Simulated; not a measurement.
**SiNi3: the effect of functional**

SiNi3:

```xyz
4
Lattice="3.4697 0.0000 0.0000 0.0000 3.4697 0.0000 0.0000 0.0000 3.4697" Properties=species:S:1:pos:R:3 pbc="T T T"
Ni    1.7348    1.7348    0.0000
Ni    1.7348    0.0000    1.7348
Ni    0.0000    1.7348    1.7348
Si    0.0000    0.0000    0.0000
```

The cell isn't the ideal one: volume scaled by 0.94.

Alike in all runs:

* Program: an electronic-structure code
* Task: single point
* Potentials or basis: all-electron LAPW, scalar-relativistic
* Cutoff: 297 eV (chosen from the basis error)
* Basis error allowed: 0.002 eV/atom
* k mesh: 8 × 8 × 8
* Occupations: fermi-dirac, width 0.05 eV
* Spin: collinear spin, ferromagnetic start
* Starting moments: [1.0, 1.0, 1.0, 0.0] μB

| functional | pressure (GPa) | moment (μB) |
| --- | --- | --- |
| LDA | -8.7 | 0.00 |
| PBEsol | ? | ? |
| r2SCAN | -1.1 | 0.14 |

Question: What does the run with functional PBEsol give?

Answer: Pressure -1.8 GPa; moment 0.00 μB.

Caveats: the starting moments weren't kept.

Wall times with 4 atoms in the input: LDA single point, 18 s; PBEsol single point, 18 s; r2SCAN single point, 50 s. They ran on 4 threads of Arm Neoverse V1. The times give a sense of scale, and aren't a controlled comparison. The hosts were shared, so the times are rough. The program was a development build.
